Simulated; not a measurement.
**Calculated 33S nuclear quadrupole resonance for SnS2**

Cell: an entry of the Crystallography Open Database (COD), ions relaxed with PBE at fixed cell.

```xyz
3
Lattice="3.6050 0.0000 0.0000 -1.8025 3.1220 0.0000 0.0000 0.0000 5.4600" Properties=species:S:1:pos:R:3 pbc="T T T"
Sn    0.0000    0.0000    0.0000
S     1.8025    1.0407    3.9787
S     0.0000    2.0813    1.4813
```

Atoms are numbered from 1 in the order listed; like atoms form one site, named after its first atom.

Method: Kohn–Sham DFT, PBE, plane waves and PAW, scalar-relativistic, 420 eV cutoff, Γ-centred 14×14×8 k-points, Fermi–Dirac smearing 0.02 eV.

33S: I = 3/2, Q = -69.40 mb (year-2017 value). Static lattice, zero field.

(1) Predict the zero-field 33S lines of each site.

Results:

(1) For I = 3/2 there is one line, ν = (|C_Q|/2)(1 + η²/3)^½.

| site | atoms | V_zz (10²¹ V/m²) | C_Q (MHz) | η | line frequencies (MHz) |
| --- | --- | --- | --- | --- | --- |
| S | 2, 3 | -3.40 | 5.71 | 0.00 | 2.85 |

An axis of threefold or higher order runs through S, so V_zz lies along it and η is zero.

At this cell the PBE pressure is 7 GPa, so with PBE the cell would grow if it were relaxed. Without spin–orbit coupling (the program notes it for Sn) the gradients can shift by some per cent, and by up to a factor of two, as the program warns.

The relaxation (5 steps) took 19 s of wall time (19 s of CPU time) and 0.56 GiB at its peak, on 1 thread of Intel Xeon 6975P-C (Granite Rapids) (x86_64; 16 cores open to the job, memory cap 3.0 GiB, no GPU), a shared host with a load of 0.6 a core.
